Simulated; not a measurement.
# CuNi (R-3m): notebook, part 2 of 2

The steps go on from the part before.

**4. Band structure, PBEsol, collinear spin, ferromagnetic start**

Contents of input.yaml:

```yaml
crystal:
  lattice:
    - [1.2389857026, 0.7153287289, 4.0715166638]
    - [-1.2389857026, 0.7153287289, 4.0715166638]
    - [0.0, -1.4306574578, 4.0715166638]
  atoms:
    - { symbol: Cu, position: [0.0, 0.0, 0.0], spin: 0.6 }
    - { symbol: Ni, position: [0.5, 0.5, 0.5], spin: 1.0 }
kpoints:
  mp_grid: { grid: [12, 12, 12] }
  band_path:
    path:
      - [0.0, 0.0, 0.0]
      - [0.5, 0.0, 0.0]
      - [0.5, 0.1872448789, -0.1872448789]
    npoints: 12
scf:
  occupations: { method: fermi_dirac, width: 0.05 }
hamiltonian:
  xc: pbesol
  pseudopotentials: { kind: all_electron, lapw: { basis_error: 0.001 } }
magnetization:
  spin_polarized: true
output:
  forces: true
  stress: true
  eigenvalues: true
```

Potentials or basis: all-electron LAPW, scalar-relativistic.

Started as:

```console
$ dft run input.yaml --threads 2 --pin off --max-ram 6144MiB --backend cpu --events-out ev --progress --plain --runs-dir out
```

Standard output:

```text
Warning: RAYON_NUM_THREADS=2 ignored (pool sized by the plan → 2); use --threads N
LAPW: plane waves up to 9.120 Å⁻¹, error target 1.0e-3 eV per atom; small_component_spin mean_spin; Ni in spheres of 1.239 Å, 18 of its electrons in bands, Dirac shells []; Cu in spheres of 1.239 Å, 19 of its electrons in bands, Dirac shells [] (how accurate: hamiltonian.pseudopotentials.lapw.basis_error, Limitations)
Engine: dft, x86_64-unknown-linux-gnu
Pseudopotentials: kind: all_electron
Pseudopotential: Cu, LAPW, valence charge 19, lapw/all_electron/scalar/gaussian/Cu, Koelling and Harmon's equation, gaussian nucleus
Pseudopotential: Ni, LAPW, valence charge 18, lapw/all_electron/scalar/gaussian/Ni, Koelling and Harmon's equation, gaussian nucleus
Functional definition: PBEsol
  exchange = pbesol_x
  correlation = pbesol_c
Crystal: 2 atoms, lattice volume = 21.651 Å³
Basis set: ecut = 316.8805368816793 eV, 275 PW (Γ), FFT grids on a1−a3, a2−a3, a3, exchange–correlation at level 2
Bands: 24, of which v1, the nominal top of the filled ones, is band 19 counted from 1 (18 counted from 0)
Symmetry: 12 space group operations
Space group: R-3m (ITA 166), of the structure as read, at distance tolerance 2.8e-5 Å
Magnetic group: BNS 166.97 (UNI 1327), of the structure as read, at distance tolerance 2.8e-5 Å
k-points: 189 of 1728
Non-local potential: Cu, projectors of the file, none
Non-local potential: Ni, projectors of the file, none
Initial density: superposition of atomic densities (chi_scale 0.1, normalization cell)
Starting moments: Σ|m| = 1.6 μB on 2 of 2 sites
Initial wavefunctions: plane waves of lowest kinetic energy (no species holds an atomic orbital)
Functional: x = pbesol(κ = 0.804, μ = 0.12345679012345678), c = pbesol(β = 0.046)
iter 1 solved again at ethr=3.10e-2 eV; its pass at ethr=1.00e-1 eV (dr2=1.15e1 eV) is discarded
[... 24 lines left out ...]
NSCF: frozen V_eff on 25 k-points
SCF converged after 17 iterations
Magnetization: -0.0000 μB (18.5000 up, 18.5000 down)
Absolute magnetization: 0.0000 μB (∫|ρ↑−ρ↓|)
Spin contamination: 0.0000 ħ² per cell (⟨S²⟩ above its minimum at these occupations)
Per-site moments (μB) at R_I (Å): [(3.173607279194357e-7, 1.2389856841219058), (-5.412124972181687e-6, 1.2389856841219058)]
Free energy (F): -86346.008352 eV
Harris-Foulkes:  -86346.008352 eV  (|F-HF|=2.76e-10)
Internal energy: -86345.996530 eV  (E = F + TS)
E sigma→0 (E₀):  -86346.002441 eV
Entropy (-TS):   -0.011822 eV (-5.911 meV/atom)
Fermi energy:    18.063785 eV
--- Per-component energies (eV) ---
  E_band       = -611.714360
  E_kinetic    = 87771.459512
  E_xc         = -3499.198457
  E_electrostatic = -170618.257584  (all electrons and nuclei)
  E_smearing   = -0.011822  (= −TS)
  E_closure    = 0.000000  (closes the sum)
  E_atoms      = -86333.905295  (free atoms, spherical and without spin; not in F)
  Σ components = -86346.008352   (vs F -86346.008352, Δ=0.00e0)
  Basis errors (estimates in eV, not in F): energy 2.2e-4 per atom: plane waves 1.8e-4 (9.2e-5 summed), levels above the bands 2.4e-105, relativity 1.5e-8, radial functions 3.3e-5, core shells 2.0e-10; eigenvalues (radial functions only) 2.1e-6; not estimated: angular momenta, meshes, grids; target (lapw.basis_error) 1.0e-3; muffin-tin radii Ni 1.239 Å, Cu 1.239 Å
--- Forces (eV/Å), atoms counted from 1 ---
  atom   1  Cu     0.00000000    -0.00000000    -0.00000000
  atom   2  Ni     0.00000000     0.00000000     0.00000000
  max |Σ_I F_I| component: 6.57e-32 eV/Å
--- Stress (GPa, compression-positive) ---
       -1.587798       0.000000       0.000000
        0.000000      -1.587798       0.000000
        0.000000       0.000000      -0.787644
  P = ⅓ Tr σ = -1.3211 GPa (-13.211 kbar)
--- Band table (eV; the first three rows and the last of 378) ---
  k-point 0 ↑: bands = ["-94.1197", "-84.5197", "-51.6501", "-51.5792", "-51.5792", "-45.0318", "-45.0318", "-44.9324", "8.6149", "13.0922", "15.1564", "15.1564", "15.7275", "15.7342", "15.7342", "16.7344", "16.7344", "17.3401", "17.8015", "17.8015", "23.3018", "40.2120", "41.6412", "42.3483"]
  k-point 1 ↑: bands = ["-94.1187", "-84.5181", "-51.6491", "-51.5872", "-51.5812", "-45.0438", "-45.0347", "-44.9309", "8.8641", "13.2398", "15.0841", "15.2442", "15.5474", "15.7600", "15.7841", "16.5091", "16.7967", "16.8904", "17.7682", "18.7251", "23.4004", "38.3840", "40.8398", "41.0173"]
  k-point 2 ↑: bands = ["-94.1160", "-84.5136", "-51.6462", "-51.6089", "-51.5866", "-45.0767", "-45.0428", "-44.9269", "9.5922", "13.6295", "14.8904", "15.1165", "15.4878", "15.8127", "15.8394", "16.1931", "16.6575", "16.9969", "17.6755", "20.0102", "23.7775", "34.4525", "38.0338", "39.1614"]
  k-point 188 ↓: bands = ["-94.1197", "-84.5198", "-51.6492", "-51.5792", "-51.5792", "-45.0318", "-45.0318", "-44.9342", "10.5958", "11.1341", "14.8035", "15.2447", "15.2447", "15.8440", "16.1316", "16.1316", "16.4045", "16.4045", "17.5637", "17.5637", "31.7698", "32.1030", "41.6934", "41.8457"]
```

Run time: 1.8 min. Hardware: 2 threads of Intel Xeon at 2.70GHz, shared host; peak memory 1 GiB.

What came out:

```
Free energy             : -86346.0084 eV
Pressure                : -1.3 GPa
Band gap along the path : none (metal or under the smearing width)
Net moment              : 0.00 μB per cell
Absolute moment         : 0.00 μB per cell
```

Levels at the corners of the path, in eV from the Fermi level:
Spin up:
```tsv
point	band 14	band 15	band 16	band 17	band 18	band 19	band 20	band 21	band 22	band 23
Γ	-2.33	-2.33	-1.33	-1.33	-0.72	-0.26	-0.26	5.24	22.15	23.58
L	-2.24	-1.92	-1.32	-0.89	0.09	1.65	2.33	7.79	8.33	13.88
B1	-2.10	-1.55	-1.31	-0.93	-0.35	4.30	4.75	6.04	6.18	11.71
```
Spin down:
| point | band 16 | band 17 | band 18 | band 19 | band 20 | band 21 |
| --- | --- | --- | --- | --- | --- | --- |
| Γ | -1.33 | -1.33 | -0.72 | -0.26 | -0.26 | 5.24 |
| L | -1.32 | -0.89 | 0.09 | 1.65 | 2.33 | 7.79 |
| B1 | -1.31 | -0.93 | -0.35 | 4.30 | 4.75 | 6.04 |

Caveat: the starting moments weren't kept.

**5. Overview**

| level | pressure (GPa) | moment (μB) |
| --- | --- | --- |
| PBE | 8.4 | 0.00 |
| LDA | -8.6 | 0.00 |
| PBEsol | -1.3 | 0.00 |

Alike in all rows: task band structure; potentials or basis all-electron LAPW, scalar-relativistic; spin collinear, ferromagnetic start; cell as given; k mesh 12 × 12 × 12; cutoff (eV) 317; smearing fermi-dirac 0.05 eV; basis error allowed 0.001 eV/atom.

The pressure there spans -8.6 GPa (LDA) to 8.4 GPa (PBE); a positive pressure means that this level wants a larger cell, a negative one a smaller.

Caveats: the starting moments weren't kept.

Compare energies only between runs with the same functional and basis.
